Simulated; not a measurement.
The system is TaP.

```
Ta P
1.0
    -1.66250    1.66250    5.70070
     1.66250   -1.66250    5.70070
     1.66250    1.66250   -5.70070
Ta P
2 2
Direct
  0.74958 0.74958 0.00000
  0.49958 0.99958 0.50000
  0.16642 0.16642 0.00000
  0.91642 0.41642 0.50000
```

The cell is a database's computed one.

| Property | Result |
| --- | --- |
| Program | unnamed code |
| Task | relaxation of cell and atoms |
| Functional | PBEsol |
| Dispersion | D3(BJ) |
| Potentials or basis | built-in PAW |
| Cutoff | 420 eV (not typed: the program's choice for these potentials) |
| k mesh | 11 × 11 × 11 |
| Occupations | fermi-dirac, width 0.05 eV |
| Spin | no spin polarisation |

At the start: volume 15.76 Å³/atom.

Task: How do energy, volume and symmetry change on relaxing?

Result: It ends after 6 steps and the volume is 15.00 Å³/atom (-4.8 %); space group I4_1md (No. 109, to 0.05 Å).

Step by step:
```
step  energy change (eV)  largest force (eV/Å)  volume (Å³)
   1              0.0000                0.0129        63.02
   2             -0.0360                0.0086        57.79
   3             -0.1013                0.0032        60.18
   4             -0.1018                0.0024        60.02
   5             -0.1018                0.0028        60.01
   6             -0.1010                0.0028        60.01
```

Final structure:
```xyz
4
Lattice="-1.6418 1.6418 5.5658 1.6418 -1.6418 5.5658 1.6418 1.6418 -5.5658" Properties=species:S:1:pos:R:3 pbc="T T T"
Ta    0.0000    0.0000    8.3397
Ta    1.6418    0.0000    5.5568
P     0.0000    0.0000    1.8569
P     0.0000    1.6418    4.6398
```

Caveat: the plane-wave basis is chosen anew once the cell has moved, so the energies of steps on either side of that aren't comparable; the PAW data sets come from PBE, with cores solved anew for the run's functional, which leaves a small shift of forces and pressure.

Cost: the PBEsol+D3(BJ) cell relaxation behind this (4 atoms in its input) needed 29 s on 2 threads of Intel Xeon Platinum 8375C (Ice Lake), with a peak memory of 0.56 GiB. Launch command: `dft run input.yaml --threads 2 --pin off --max-ram 5632MiB --backend cpu --events-out ev --progress --plain --runs-dir out`. The host was shared, and the program was a development build.
